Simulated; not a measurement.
## MnHg at 8 GPa (stress–strain coefficients): relaxed-ion elastic tensor

Level of theory: DFT PBEsol, scalar-relativistic, plane waves, PAW. Cutoff 420 eV, 14×14×14 k-points (Γ-centred), Gaussian smearing of 0.20 eV. Collinear spin, site moments 3.5, 0.0 μB.

The cell, relaxed at 8 GPa:
```yaml
crystal:
  lattice:
    - [3.16256, 0.00000, 0.00000]
    - [0.00000, 3.16256, 0.00000]
    - [0.00000, 0.00000, 3.16256]
  atoms:
    - { symbol: Mn, position: [0.50000, 0.50000, 0.50000] }
    - { symbol: Hg, position: [0.00000, 0.00000, 0.00000] }
```

In a metal, frequencies and elastic constants depend on the k mesh and the smearing, soft modes and shear constants most. Spin–orbit coupling is left out, which matters for heavy elements. Other phases may be more stable at this pressure.

(1) Give the relaxed-ion elastic constants (GPa, Voigt order xx yy zz yz xz xy, on the axes of the cell above).

(2) Is the crystal stable against homogeneous strain?

Results:

(1)
C11 = 133.3, C12 = 122.7, C13 = 122.7, C22 = 133.3, C23 = 122.7, C33 = 133.3, C44 = 79.0, C55 = 79.0, C66 = 79.0 GPa; the others vanish.

(2) Too close to call: the least eigenvalue is 10.6 GPa, within what the k mesh leaves open in a metal.

Cost: 1 run of about 4.4 core-minutes, on Arm Neoverse V2 (shared hosts).